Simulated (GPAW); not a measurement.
**TaRu: relaxation of cell and atoms with PBEsol**

The system is TaRu.

```
Ta Ru
1.0
     3.05300    0.00000    0.00000
     0.00000    3.05300    0.00000
     0.00000    0.00000    3.38900
Ta Ru
1 1
Direct
  0.50000 0.50000 0.50000
  0.00000 0.00000 0.00000
```

```json
{"Program": "GPAW 26.7.0", "Task": "relaxation of cell and atoms", "Functional": "PBEsol", "Potentials or basis": "PAW data sets generated in the run's folder for this functional", "Cutoff": "600 eV", "Basis": "pw", "k mesh": "6 × 6 × 6", "Occupations": "fermi-dirac, width 0.05 eV", "Spin": "no spin polarisation", "Maxiter": "150", "Optimizer": "BFGS", "Fmax": "0.02 eV/Å", "Max steps": "60", "Convergence": "density=1e-05 forces=0.0001"}
```

```
Relaxed volume                         : 15.48 Å³/atom
Relaxed cell                           : a = 3.025 Å, b = 3.025 Å, c = 3.385 Å, α = 90.00°, β = 90.00°, γ = 90.00°
Space group after relaxing (to 0.05 Å) : P4/mmm (No. 123)
Energy gained by relaxing              : 5.5 meV/atom
Ionic steps                            : 5
Pressure after relaxing                : -0.1 GPa
Band gap on the k mesh                 : none (metal or under the smearing width)
```

Step by step:
```csv
step,energy change (eV),largest force (eV/Å),pressure (GPa),volume (Å³)
1,0.0000,0.0000,-5.34,31.59
2,-0.0087,0.0000,-2.45,31.23
3,-0.0109,0.0000,0.11,30.94
4,-0.0110,0.0000,0.07,30.94
5,-0.0110,0.0000,-0.05,30.97
```

Final structure:
```yaml
crystal:
  lattice:
    - [3.02451, 0.00000, 0.00000]
    - [0.00000, 3.02451, 0.00000]
    - [0.00000, 0.00000, 3.38542]
  atoms:
    - { symbol: Ta, position: [0.50000, 0.50000, 0.50000] }
    - { symbol: Ru, position: [0.00000, 0.00000, 0.00000] }
```

Levels at points of the mesh, in eV from the Fermi level:
```tsv
k point	band 11	band 12	band 13	band 14	band 15	band 16	band 17	band 18
(0.00, 0.00, 0.00)	-5.78	-2.44	-2.44	-1.51	0.34	1.80	4.41	4.54
(0.00, 0.00, 0.50)	-4.06	-2.63	-1.86	-1.86	-0.85	-0.07	0.86	0.86
(0.50, 0.00, 0.00)	-3.71	-2.70	-2.13	-2.04	-1.27	-0.76	0.48	1.72
(0.50, 0.00, 0.50)	-3.52	-3.50	-0.99	0.55	0.56	0.66	1.00	4.34
(0.50, 0.50, 0.00)	-4.71	-4.71	0.23	1.16	1.46	1.46	3.10	4.76
(0.50, 0.50, 0.50)	-3.48	-3.33	-2.60	-2.60	-0.46	0.27	3.76	5.32
```

Run time: 48 s on 1 thread of Intel(R) Xeon(R) 6975P-C (Granite Rapids), on a shared host, peak memory 0.27 GiB.

Caveat: the real-space grid changes only in steps as the cell moves. The run has no spin-orbit coupling, so splittings on Ta are missing.
